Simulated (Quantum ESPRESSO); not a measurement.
**VClO under changes of volume**

One of the cells (16.445 Å³/atom); the others are scaled copies at fixed shape and fractional positions:

```
V Cl O
1.0
     3.30000    0.00000    0.00000
     0.00000    3.78000    0.00000
     0.00000    0.00000    7.91000
V Cl O
2 2 2
Direct
  0.50000 0.00000 0.88520
  0.00000 0.50000 0.11480
  0.00000 0.00000 0.67210
  0.50000 0.50000 0.32790
  0.00000 0.00000 0.04580
  0.50000 0.50000 0.95420
```

- Program: Quantum ESPRESSO 7.5
- Functional: LDA
- Potentials or basis: GBRV 1.5 LDA
- Cutoff: 612 eV
- Density cutoff: 4898 eV
- k mesh: 7 × 6 × 3
- Occupations: fermi-dirac, width 0.05 eV
- Spin: collinear spin, ferromagnetic start
- Starting moments: [2.0, 2.0, 0.0, 0.0, 0.0, 0.0] μB

```csv
volume (Å³/atom),energy over the lowest point (meV/atom),pressure (GPa)
15.458,0.00,0.6
15.787,1.45,-2.1
16.116,8.13,-4.5
16.445,19.46,-6.6
16.774,34.95,-8.5
17.103,54.16,-10.2
17.432,?,?
```

Problem. What does the run at 17.432 Å³/atom give?

Solution. Energy over the lowest point 76.66 meV/atom; pressure -11.7 GPa.

Worked out: A Birch-Murnaghan fit of order 3 (a polynomial in V^(-2/3)) to the other rows has its minimum at 15.54 Å³/atom with B0 = V·E''(V) = 131 GPa and B' = 4.4 at fixed shape and positions, which overstates the stiffness. It gives 76.68 meV/atom at 17.432 Å³/atom, against the run's 76.66, and -dE/dV = -11.7 GPa, against -11.7.

Energies are extrapolated to zero smearing.

Time and hardware: 7 timed runs behind this (LDA single point; inputs of 6 atoms) took 39 to 48 s of wall time each (median 42 s), on 2 MPI ranks of AMD EPYC 9R45 (Zen 5). Launch command: `OMP_NUM_THREADS=1 mpirun -n 2 pw.x -nk 2 -in pw.in > pw.out`. The hosts were shared with other jobs.
